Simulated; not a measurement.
Take a crystal in which Sc has been replaced by Y on all its sites, with the cell rescaled by a rough guess (in some cases also distorted within its space group) and nothing relaxed:

```
Y S
1.0
     0.00000    2.69226    2.69226
     2.69226    0.00000    2.69226
     2.69226    2.69226    0.00000
Y S
1 1
Cartesian
  2.6923 2.6923 2.6923
  0.0000 0.0000 0.0000
```

Computed with an electronic-structure code, DFT PBE, scalar-relativistic, plane waves, PAW.

Settings: cutoff 420 eV, Γ-centred mesh 14×14×14 on the computed 2-atom cell, Gaussian smearing of 0.10 eV; no spin polarisation.

(1) What pressure does the cell carry?

(2) Is it a metal on this mesh?

(3) What is its energy against the elements in their standard states?

Spin polarisation was left out, and a magnetic state may lie lower.

## Answers

(1) The pressure is 8.9 GPa (positive in compression), so the cell would expand.

(2) Yes, a band crosses the Fermi level.

(3) -1.988 eV/atom at this unrelaxed geometry, with the elements in the same functional.

Timing: 3 timed runs behind this (inputs of 2 to 32 atoms) needed 7.2 to 25 s of wall time each, on 1 to 10 threads of Intel Xeon Platinum 8259CL (Skylake/Cascade Lake), where recorded. Of these: PBE single point, 9 s on one thread. Some hosts were shared, so the times are rough. The program was a development build.
